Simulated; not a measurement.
## ZrIr: frozen-core PAW against all-electron methods

```
Zr Ir
1.0
     3.31733    0.00000    0.00000
     0.00000    3.31733    0.00000
     0.00000    0.00000    3.31733
Zr Ir
1 1
Direct
  0.50000 0.50000 0.50000
  0.00000 0.00000 0.00000
```

Atom numbers follow the list: Zr1, Ir2.

The cell is the one relaxed in the Materials Project (mp-11484), not relaxed further here; entries there can be hypothetical.

Spin polarisation is left out, and whether a magnetic state lies lower isn't shown here.

No spin–orbit coupling, which matters for the heavy atoms here.

Methods: DFT, PBEsol, PAW with the program's default frozen-core files, scalar-relativistic; DFT, PBEsol, all-electron LAPW, scalar-relativistic.

For PAW: a Γ-centred 12×12×12 k mesh, Fermi–Dirac smearing of 0.05 eV, cutoff 420 eV, no spin polarisation; the PAW files were made with PBE, and the program remakes their frozen cores for this functional. LAPW targets a basis error of 1 meV/atom. The runs share mesh, smearing and spin set-up. Plane-wave (PAW) pressures include the program's estimate of the Pulay term.

Stress and pressure are positive in compression.

Levels count from the Fermi level.

PAW results:

| quantity | PAW |
| --- | --- |
| pressure (GPa) | -8.57 |
| highest filled level at X (eV) | -0.158 |
| lowest empty level at X (eV) | 0.563 |
| highest filled level at M (eV) | -0.456 |
| lowest empty level at M (eV) | 0.637 |

(1) What does full-potential LAPW give for the same quantities?

Results:

(1) 
```tsv
quantity	LAPW
pressure (GPa)	-8.57
highest filled level at X (eV)	-0.158
lowest empty level at X (eV)	0.563
highest filled level at M (eV)	-0.456
lowest empty level at M (eV)	0.636
```

Time and hardware: of two timed runs behind this (inputs of 2 atoms), the shorter took 12 s of wall time and the longer 24 s, on one thread (processor not recorded). The program was a development build.
